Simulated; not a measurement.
Input, command and steps of a relaxation.

```yaml
crystal:
  lattice:
    - [3.410143933, -0.0963248621, 0.0252717057]
    - [0.9182725743, 4.9827431594, 0.0373887215]
    - [0.5265602033, 1.0782491792, 6.0056906185]
  atoms:
    - { symbol: Li, position: [0.9184969064, 0.1313469, 0.2995653473] }
    - { symbol: H, position: [0.6390463311, 0.3462377075, 0.72954048] }
    - { symbol: C, position: [0.9907778847, 0.9919261362, 0.8065284693] }
    - { symbol: C, position: [0.2103567527, 0.7582751696, 0.6924295935] }
    - { symbol: O, position: [0.0055794773, 0.9923427956, 0.0050771315] }
    - { symbol: O, position: [0.7959537028, 0.1808509443, 0.6604485611] }
    - { symbol: O, position: [0.1697535818, 0.7760721701, 0.4888845759] }
    - { symbol: O, position: [0.4182098167, 0.5691477042, 0.8181915686] }
basis:
  ecutwfc: 420
kpoints:
  mp_grid: { grid: [6, 4, 4] }
hamiltonian:
  xc: pbe
  dispersion: d3bj
scf:
  occupations: { method: gaussian, width: 0.02 }
output:
  forces: true
  stress: true
  eigenvalues: true
relax:
  adjacent_minimum: "off"
  f_tol: 0.04
  max_steps: 70
  cell: { stress_tol: 0.2 }
```

```bash
dft run input.yaml --threads 2 --pin off --max-ram 5120MiB --backend cpu --events-out ev --progress --plain --runs-dir out
```

Theory: DFT PBE+D3(BJ), scalar-relativistic, plane waves, PAW.

Of 36 frames 10 are shown, positions in Å and forces in eV/Å; the SCF threshold varies from step to step. Steps run on the plane waves of an earlier cell, with a Pulay correction in the pressure. The basis is chosen afresh for the last frame, the zero of the energies, and can be on the way; energy and pressure step there, also at an unchanged geometry. Here that happened at step 27 (-4 meV/atom, 0.3 GPa); the frames before carry an error of that size. The mark taken_back stands on steps that the optimiser undid.

```xyz
8
Lattice="3.4101 -0.0963 0.0253 0.9183 4.9827 0.0374 0.5266 1.0782 6.0057" Properties=species:S:1:pos:R:3:forces:R:3 pbc="T T T" step=1 free_energy_over_end_meV_per_atom=96.81 pressure_GPa=-1.46
Li    3.4106    0.8890    1.8272    0.0390   -0.7290    0.1560
H     2.8813    2.4503    4.4105   -0.2020    0.5440    0.0930
C     4.7142    5.7167    4.9059    0.1080   -0.3410   -0.1040
C     1.7783    4.5046    4.1922    0.3070   -0.5080    0.2430
O     0.9329    4.9495    0.0677   -0.0810    0.5000    0.4090
O     3.2282    1.5366    3.9933   -0.0560    0.0500   -0.4180
O     1.5490    4.3778    2.9694    0.0000    0.3990   -0.4970
O     2.3796    3.6778    4.9457   -0.1150    0.0850    0.1180
8
Lattice="3.5319 -0.1886 0.2196 0.8075 4.6297 0.1482 0.8601 1.0644 5.7205" Properties=species:S:1:pos:R:3:forces:R:3 pbc="T T T" step=5 free_energy_over_end_meV_per_atom=35.59 pressure_GPa=-0.83
Li    3.3217    0.2861    2.0981   -0.0400   -0.0970   -0.1280
H     3.1167    2.3533    4.3139    0.0600   -0.0810    0.1030
C     4.9210    5.3109    4.9527   -0.2300   -0.1230    0.0150
C     2.1094    4.2587    4.1210    0.3540    0.1730   -0.1130
O     0.5160    4.6712    0.2102    0.1410    0.0730   -0.1420
O     3.5439    1.4221    3.8680    0.1050   -0.0120    0.1860
O     2.2048    4.2400    2.8542   -0.0660   -0.1340    0.4980
O     2.6209    3.4393    4.9419   -0.3240    0.2010   -0.4200
8
Lattice="3.4657 -0.1115 0.1916 0.9096 4.8386 -0.0792 0.8188 0.8537 5.7550" Properties=species:S:1:pos:R:3:forces:R:3 pbc="T T T" step=9 free_energy_over_end_meV_per_atom=30.13 pressure_GPa=0.10
Li    3.2021    0.0288    2.0659    0.0130   -0.0080    0.0430
H     3.0666    2.3311    4.2739    0.0160   -0.0120   -0.0280
C     4.9378    5.4895    4.7202    0.0640   -0.0560    0.1280
C     2.1645    4.3323    3.9482   -0.0360   -0.0140   -0.0360
O     0.6800    5.0117   -0.0325   -0.0250    0.0820   -0.1530
O     3.4653    1.3813    3.8662   -0.0140    0.0340   -0.0070
O     2.2899    4.2757    2.6887   -0.0430   -0.0020   -0.0020
O     2.5725    3.4940    4.7899    0.0250   -0.0250    0.0540
8
Lattice="3.4309 -0.1037 0.2464 0.9143 4.8350 -0.3633 0.9032 0.4962 5.6460" Properties=species:S:1:pos:R:3:forces:R:3 pbc="T T T" step=13 free_energy_over_end_meV_per_atom=25.60 pressure_GPa=0.06
Li    3.2449   -0.2695    2.0796    0.0230    0.0090   -0.1320
H     3.1124    2.0859    4.1216    0.0040   -0.0200    0.0050
C     4.9725    5.2823    4.4040   -0.0730   -0.0280   -0.1820
C     2.2003    4.0632    3.6666    0.0420    0.1240    0.0930
O     0.6794    5.2669   -0.3293   -0.0030   -0.0280    0.4130
O     3.4946    1.1126    3.7829    0.0100    0.0030   -0.0860
O     2.3093    3.9140    2.4168   -0.0100   -0.0240   -0.2000
O     2.6229    3.2952    4.5665    0.0070   -0.0360    0.0880
8
Lattice="3.4150 -0.1319 0.3653 0.8678 4.7036 -0.5575 1.0943 0.1954 5.4013" Properties=species:S:1:pos:R:3:forces:R:3 pbc="T T T" step=17 free_energy_over_end_meV_per_atom=16.97 pressure_GPa=-0.04
Li    3.4641   -0.6788    1.9747   -0.0020   -0.0340   -0.1560
H     3.2422    1.8627    3.9670    0.0620   -0.0740   -0.0210
C     5.0028    4.9557    4.1410   -0.2090    0.0270    0.3390
C     2.2877    3.7674    3.3757    0.1370    0.1270    0.0380
O     0.4020    5.2381   -0.4474    0.0990    0.0370   -0.3330
O     3.6658    0.9055    3.6644   -0.0140    0.0240    0.0730
O     2.4182    3.5123    2.1506    0.0120   -0.0710    0.0170
O     2.7273    3.0936    4.3528   -0.0850   -0.0360    0.0430
8
Lattice="3.3714 -0.0424 0.3543 0.9918 4.9013 -0.4912 1.1011 0.3306 5.3170" Properties=species:S:1:pos:R:3:forces:R:3 pbc="T T T" step=20 free_energy_over_end_meV_per_atom=16.31 pressure_GPa=-1.58 taken_back
Li    3.4493   -0.7952    1.7066    0.1180   -0.3870    0.4200
H     3.2277    2.1027    3.9678    0.0590   -0.2630   -0.1000
C     5.1038    5.3971    4.1514   -0.2430    0.1020   -0.0250
C     2.3594    4.0721    3.3896    0.4790   -0.0810   -0.2740
O     0.6411    5.4850   -0.3397   -0.0190   -0.0440   -0.8120
O     3.5984    1.1442    3.6303    0.0790    0.2480    0.3860
O     2.5523    3.8009    2.1678   -0.3020    0.1540    0.7230
O     2.7164    3.3675    4.3946   -0.1710    0.2700   -0.3180
8
Lattice="3.3315 -0.0539 0.4183 0.9659 4.9445 -0.4516 1.2051 0.3658 5.3099" Properties=species:S:1:pos:R:3:forces:R:3 pbc="T T T" step=24 free_energy_over_end_meV_per_atom=6.84 pressure_GPa=-0.01
Li    3.4312   -0.9802    1.7742    0.0080   -0.0050    0.0210
H     3.3086    2.1427    4.0116   -0.0140    0.0120    0.0170
C     5.1176    5.4838    4.2430    0.0510    0.0030   -0.0690
C     2.4013    4.1677    3.4313   -0.0430   -0.0240   -0.0730
O     0.5955    5.5235   -0.3092   -0.0310    0.0310    0.0360
O     3.6722    1.2195    3.6853    0.0330   -0.0650    0.0180
O     2.5183    3.8488    2.2212   -0.0230    0.0040    0.0690
O     2.7827    3.4846    4.4324    0.0190    0.0440   -0.0190
8
Lattice="3.3619 -0.0749 0.4569 0.9430 4.9086 -0.4829 1.2694 0.3060 5.3149" Properties=species:S:1:pos:R:3:forces:R:3 pbc="T T T" step=28 free_energy_over_end_meV_per_atom=1.78 pressure_GPa=-0.04
Li    3.5207   -0.9696    1.8312   -0.0330    0.0140   -0.0400
H     3.3708    2.0641    4.0274    0.0030   -0.0040   -0.0030
C     5.1627    5.3746    4.2553    0.0090   -0.0160    0.1000
C     2.4333    4.0849    3.4141    0.0020   -0.0420   -0.1360
O     0.5213    5.4963   -0.3393    0.0220    0.0100   -0.0620
O     3.7465    1.1368    3.7194    0.0210   -0.0490    0.0270
O     2.5426    3.7658    2.2030    0.0010   -0.0160    0.1220
O     2.8366    3.4105    4.4131   -0.0230    0.1030   -0.0090
8
Lattice="3.3623 -0.0852 0.4825 0.9286 4.8962 -0.5592 1.3084 0.2027 5.3059" Properties=species:S:1:pos:R:3:forces:R:3 pbc="T T T" step=32 free_energy_over_end_meV_per_atom=0.31 pressure_GPa=-0.01
Li    3.5421   -0.9436    1.8646    0.0000   -0.0020   -0.0020
H     3.3928    1.9605    4.0122    0.0070   -0.0140   -0.0060
C     5.1758    5.2657    4.2044   -0.0070   -0.0050    0.0090
C     2.4478    3.9862    3.3424    0.0140   -0.0110    0.0190
O     0.5080    5.5207   -0.4142    0.0000    0.0020   -0.0190
O     3.7617    1.0198    3.7357    0.0030    0.0080    0.0110
O     2.5525    3.6612    2.1353   -0.0060    0.0030   -0.0020
O     2.8626    3.3265    4.3472   -0.0110    0.0180   -0.0100
8
Lattice="3.3717 -0.0957 0.4956 0.9157 4.8772 -0.6052 1.3279 0.1383 5.2948" Properties=species:S:1:pos:R:3:forces:R:3 pbc="T T T" step=36 free_energy_over_end_meV_per_atom=0.00 pressure_GPa=-0.05
Li    3.5713   -0.9331    1.8874   -0.0010    0.0020    0.0020
H     3.4084    1.8897    3.9947    0.0000   -0.0040   -0.0020
C     5.1810    5.1814    4.1659    0.0130    0.0050    0.0020
C     2.4546    3.9163    3.2960   -0.0110   -0.0100    0.0080
O     0.4801    5.5189   -0.4579   -0.0050   -0.0070   -0.0090
O     3.7798    0.9454    3.7358    0.0000   -0.0010    0.0010
O     2.5633    3.5941    2.0889    0.0020    0.0070    0.0040
O     2.8706    3.2606    4.3030    0.0010    0.0070   -0.0070
```

Time: 4 min on 2 threads of Arm Neoverse V2, with other jobs on the host, peak memory 0.41 GiB.